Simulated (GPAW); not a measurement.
A run of GPAW 26.7.0 is set up as follows.

Contents of run.py:

```python
from ase.calculators.mixing import SumCalculator
from ase.filters import FrechetCellFilter
from ase.io import read, write
from ase.optimize import BFGS
from dftd4.ase import DFTD4
from gpaw import GPAW, PW

atoms = read('POSCAR')

calc = GPAW(mode=PW(600),
            xc='PBE',
            kpts={'size': (8, 8, 8), 'gamma': True},
            occupations={'name': 'fermi-dirac', 'width': 0.05},
            nbands=11,
            convergence={'density': 1e-05, 'forces': 0.0001},
            maxiter=150,
            txt='gpaw.txt')
atoms.calc = SumCalculator([calc, DFTD4(method='pbe')])
opt = BFGS(FrechetCellFilter(atoms), trajectory='relax.traj', logfile='-')
done = opt.run(fmax=0.02, steps=40)
calc.write('gs.gpw')
write('result.traj', atoms)
print('Converged:', done)
print('Cell:', atoms.cell.cellpar().round(4))
print('Volume:', round(atoms.get_volume(), 4))
print(atoms.get_scaled_positions().round(5))
```

POSCAR

```
GaP
1.0
    0.0000000000      2.7252500000      2.7252500000
    2.7252500000      0.0000000000      2.7252500000
    2.7252500000      2.7252500000      0.0000000000
Ga P
1 1
Direct
    0.0000000000      0.0000000000      0.0000000000
    0.7500000000      0.7500000000      0.7500000000
```

Potentials or basis: GPAW PAW data sets (gpaw-data 1.2.1), pw.

Launch:

```console
$ OMP_NUM_THREADS=1 python run.py
```

Question: Estimate the dispersion energy per atom.

Answer: -0.408 eV.

Question: What does it give for the relaxed volume?

Answer: 20.51 Å³/atom.

Step by step:
| step | energy change (eV) | largest force (eV/Å) | pressure (GPa) | volume (Å³) |
| --- | --- | --- | --- | --- |
| 1 | 0.0000 | 0.0000 | 1.24 | 40.48 |
| 2 | -0.0009 | 0.0000 | 0.93 | 40.62 |
| 3 | -0.0022 | 0.0000 | 0.02 | 41.03 |

Caveat: the data sets keep Ga 3d, Li 1s and Be 1s frozen, and some such compounds lay over 1.5 % in volume off other programs; the real-space grid changes only in steps as the cell moves. Zero-point motion and thermal expansion aren't in these numbers.

The PBE+D4 cell relaxation behind this (2 atoms in its input) took 52 s (wall time) on one thread of Arm Neoverse V1. The host was shared, so the time is rough.
